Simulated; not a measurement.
The system is BaO.

```
Ba O
1.0
     0.00000    2.75000    2.75000
     2.75000    0.00000    2.75000
     2.75000    2.75000    0.00000
Ba O
1 1
Direct
  0.00000 0.00000 0.00000
  0.50000 0.50000 0.50000
```

- Program: an electronic-structure code
- Task: relaxation of cell and atoms
- Functional: revPBE
- Dispersion: D3(BJ)
- Potentials or basis: built-in PAW
- Cutoff: 420 eV (not typed: the program's choice for these potentials)
- k mesh: 8 × 8 × 8
- Occupations: fermi-dirac, width 0.05 eV
- Spin: no spin polarisation

At the start: volume 20.80 Å³/atom.

Question: Where does the relaxation end?

Answer: It ends after 6 steps and the volume is 21.26 Å³/atom (+2.2 %); space group Fm-3m (No. 225, to 0.05 Å).

The path:
```tsv
step	energy change (eV)	largest force (eV/Å)	volume (Å³)
1	0.0000	0.0000	41.59
2	-0.0030	0.0000	42.54
3	-0.0031	0.0000	42.49
4	-0.0048	0.0000	42.49
5	-0.0047	0.0000	42.53
6	-0.0048	0.0000	42.53
```

Final structure:
```
Ba O
1.0
     0.00000    2.77043    2.77043
     2.77043    0.00000    2.77043
     2.77043    2.77043    0.00000
Ba O
1 1
Cartesian
  0.0000 0.0000 0.0000
  2.7704 2.7704 2.7704
```

Caveat: the plane-wave basis is chosen anew once the cell has moved, so the energies of steps on either side of that aren't comparable; the PAW data sets come from PBE, with cores solved anew for the run's functional, which leaves a small shift of forces and pressure.

Time and hardware: the revPBE+D3(BJ) cell relaxation behind this (2 atoms in its input) took 5.2 s (wall time) on 2 threads of Intel Xeon Platinum 8259CL (Skylake/Cascade Lake), with a peak memory of 0.38 GiB. Launch command: `dft run input.yaml --threads 2 --pin off --max-ram 5632MiB --backend cpu --events-out ev --progress --plain --runs-dir out`. The host was shared with other jobs. The program was a development build.
